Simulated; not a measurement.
Input and command of a calculation (plane waves; scalar-relativistic PAW potentials unless the input names others):

```yaml
crystal:
  lattice:
    - [4.4857973941, -7.1294096439, 0.0]
    - [4.4857973941, 7.1294096439, 0.0]
    - [0.0, 0.0, 11.7632562789]
  atoms:
    - { symbol: Na, position: [0.0712582261, 0.9287417739, 0.25] }
    - { symbol: Na, position: [0.9287417739, 0.0712582261, 0.75] }
    - { symbol: Na, position: [0.6001518538, 0.6001518538, 0.5] }
    - { symbol: Na, position: [0.3998481462, 0.3998481462, 0.0] }
    - { symbol: Na, position: [0.4913864321, 0.9042294866, 0.6709810426] }
    - { symbol: Na, position: [0.5086135679, 0.0957705134, 0.1709810426] }
    - { symbol: Na, position: [0.9042294866, 0.4913864321, 0.3290189574] }
    - { symbol: Na, position: [0.0957705134, 0.5086135679, 0.8290189574] }
    - { symbol: Na, position: [0.4081774483, 0.163153494, 0.4576105191] }
    - { symbol: Na, position: [0.5918225517, 0.836846506, 0.9576105191] }
    - { symbol: Na, position: [0.163153494, 0.4081774483, 0.5423894809] }
    - { symbol: Na, position: [0.836846506, 0.5918225517, 0.0423894809] }
    - { symbol: Na, position: [0.7848120698, 0.049809724, 0.4164159064] }
    - { symbol: Na, position: [0.2151879302, 0.950190276, 0.9164159064] }
    - { symbol: Na, position: [0.049809724, 0.7848120698, 0.5835840936] }
    - { symbol: Na, position: [0.950190276, 0.2151879302, 0.0835840936] }
    - { symbol: Tl, position: [0.3356074656, 0.7694493948, 0.3848248097] }
    - { symbol: Tl, position: [0.6643925344, 0.2305506052, 0.8848248097] }
    - { symbol: Tl, position: [0.7694493948, 0.3356074656, 0.6151751903] }
    - { symbol: Tl, position: [0.2305506052, 0.6643925344, 0.1151751903] }
    - { symbol: Tl, position: [0.7272386732, 0.6305406249, 0.7773873776] }
    - { symbol: Tl, position: [0.2727613268, 0.3694593751, 0.2773873776] }
    - { symbol: Tl, position: [0.6305406249, 0.7272386732, 0.2226126224] }
    - { symbol: Tl, position: [0.3694593751, 0.2727613268, 0.7226126224] }
basis:
  ecutwfc: 420
kpoints:
  mp_grid: { grid: [1, 1, 1] }
hamiltonian:
  xc: pbe
scf:
  occupations: { method: gaussian, width: 0.1 }
  max_iter: 60
output:
  forces: true
  eigenvalues: true
  stress: true
```

```bash
dft run input.yaml --threads 8 --pin off --max-ram 20480MiB --backend cpu --events-out ev --progress --plain --runs-dir out
```

Abridged log:
```
Pseudopotentials: kind: paw
Pseudopotential: Na, paw, valence charge 9, recommended cutoff 420 eV (normal)
Pseudopotential: Tl, paw, valence charge 13, recommended cutoff 420 eV (normal)
Functional definition: PBE
Crystal: 24 atoms, lattice volume = 752.403 Å³
Basis set: ecut = 420 eV, 14699 PW (Γ), exchange–correlation on 120×120×160 points (8 copies of the dense FFT grid, shifted against one another)
Bands: 149, of which v1, the nominal top of the filled ones, is band 124 counted from 1 (123 counted from 0)
Symmetry: 4 space group operations
Space group: C2221 (ITA 20), of the structure as read, at distance tolerance 9.1e-5 Å
k-points: 1
Initial density: superposition of atomic densities (neutral atoms: chi_scale 0, normalization atom), corrected by the library's trained network
Initial wavefunctions: pseudopotential atomic-orbital guess
Functional: x = pbe(κ = 0.804, μ = 0.21951497), c = pbe(β = 0.06672455)
SCF iter   1: F=—  HF=-115341.116729 eV  |F-HF|=—  |Δ(HF+E_count)|=         —  Δρ=3.64e-3  dr2=3.34e-1  ethr=1.77e-3  ⟨swp⟩=5.0  Hψ=487  notcnv=0  defer=5
SCF iter   2: F=—  HF=-115341.043474 eV  |F-HF|=—  |Δ(HF+E_count)|=   7.33e-2  Δρ=2.00e-3  dr2=8.70e-2  ethr=1.35e-4  ⟨swp⟩=1.0  Hψ=172  notcnv=0  defer=7
SCF iter   3: F=—  HF=-115341.030841 eV  |F-HF|=—  |Δ(HF+E_count)|=   1.26e-2  Δρ=6.33e-4  dr2=9.02e-3  ethr=3.51e-5  ⟨swp⟩=2.0  Hψ=154  notcnv=0  defer=2
automatic band count: iteration 3 solves 144 bands in place of 149: the levels show a gap, and the empty bands left out lie too high to hold charge; the band table lists the bands solved (type scf.n_extra_bands for more)
SCF iter   4: F=—  HF=-115341.030227 eV  |F-HF|=—  |Δ(HF+E_count)|=   6.15e-4  Δρ=1.83e-4  dr2=6.13e-4  ethr=3.64e-6  ⟨swp⟩=3.0  Hψ=257  notcnv=0  defer=2
SCF iter   5: F=—  HF=-115341.030249 eV  |F-HF|=—  |Δ(HF+E_count)|=   2.26e-5  Δρ=5.92e-5  dr2=1.01e-4  ethr=2.47e-7  ⟨swp⟩=2.0  Hψ=157  notcnv=0  defer=2
SCF iter   6: F=—  HF=-115341.030269 eV  |F-HF|=—  |Δ(HF+E_count)|=   2.01e-5  Δρ=2.88e-5  dr2=1.20e-5  ethr=4.06e-8  ⟨swp⟩=3.0  Hψ=255  notcnv=0  defer=2
SCF iter   7: F=—  HF=-115341.030696 eV  |F-HF|=—  |Δ(HF+E_count)|=   4.26e-4  Δρ=7.04e-6  dr2=8.64e-7  ethr=4.85e-9  ⟨swp⟩=2.0  Hψ=243  notcnv=0  defer=2
SCF iter   8: F=—  HF=-115341.030696 eV  |F-HF|=—  |Δ(HF+E_count)|=   2.83e-7  Δρ=2.47e-6  dr2=1.06e-7  ethr=3.48e-10  ⟨swp⟩=2.0  Hψ=193  notcnv=0  defer=2
SCF iter   9: F=-115341.030696 eV  HF=-115341.030696 eV  |F-HF|=1.11e-9  |Δ(HF+E_count)|=   1.38e-8  Δρ=8.18e-7  dr2=8.27e-9  ethr=4.03e-11  ⟨swp⟩=12.0  Hψ=540  notcnv=0
SCF 1 converged in 9 iterations: F = -115341.030696 eV  dr2 = 8.27e-9
SCF converged after 9 iterations
Free energy (F): -115341.030696 eV
Harris-Foulkes:  -115341.030696 eV  (|F-HF|=1.11e-9)
Internal energy: -115340.943242 eV  (E = F + TS)
E sigma→0 (E₀):  -115340.986969 eV
Entropy (-TS):   -0.087454 eV (-3.644 meV/atom)
Fermi energy:    4.182903 eV
--- Forces (eV/Å), atoms counted from 1 ---
  atom   1  Na     0.00000000     0.01157065     0.00000000
  atom   2  Na     0.00000000    -0.01157065     0.00000000
  atom   3  Na    -0.00214032     0.00000000     0.00000000
  atom   4  Na     0.00214032     0.00000000     0.00000000
  atom   5  Na     0.03716359     0.02766980     0.00519670
  atom   6  Na    -0.03716359    -0.02766980     0.00519670
  atom   7  Na     0.03716359    -0.02766980    -0.00519670
  atom   8  Na    -0.03716359     0.02766980    -0.00519670
  atom   9  Na     0.00409071    -0.00331303    -0.00579252
  atom  10  Na    -0.00409071     0.00331303    -0.00579252
  atom  11  Na     0.00409071     0.00331303     0.00579252
  atom  12  Na    -0.00409071    -0.00331303     0.00579252
  atom  13  Na    -0.01735620     0.02397362    -0.09160460
  atom  14  Na     0.01735620    -0.02397362    -0.09160460
  atom  15  Na    -0.01735620    -0.02397362     0.09160460
  atom  16  Na     0.01735620     0.02397362     0.09160460
  atom  17  Tl     0.07932200     0.29200753    -0.13566576
  atom  18  Tl    -0.07932200    -0.29200753    -0.13566576
  atom  19  Tl     0.07932200    -0.29200753     0.13566576
  atom  20  Tl    -0.07932200     0.29200753     0.13566576
  atom  21  Tl     0.30022136     0.06905879    -0.00680585
  atom  22  Tl    -0.30022136    -0.06905879    -0.00680585
  atom  23  Tl     0.30022136    -0.06905879     0.00680585
  atom  24  Tl    -0.30022136     0.06905879     0.00680585
--- Stress (GPa, compression-positive) ---
       -0.430342       0.000000       0.000000
        0.000000       0.582588       0.000000
        0.000000       0.000000      -2.165855
  P = ⅓ Tr σ = -0.6712 GPa (-6.712 kbar)
```

Question: What is wrong with this input?

Answer: The fault is one k-point for a small cell (kpoints.mp_grid.grid: [6, 6, 4] → [1, 1, 1], the first being the value of the sound run). Setting it back cures it. The run converged all the same, with an energy at zero smearing 104 meV/atom below the reference's, pressure -0.67 GPa, largest force 0.332 eV/Å, gap on the mesh 0.10 eV, so convergence alone doesn't show that an input is right. A reference run on usual settings, whose relaxation ended at this geometry, converged, and the end of its own relaxation has pressure -0.01 GPa, largest force 0.005 eV/Å, no gap on the mesh.

Time: 1.2 s on 8 threads of Intel(R) Xeon(R) 6975P-C (Granite Rapids), with other jobs on the host, peak memory 0.78 GiB.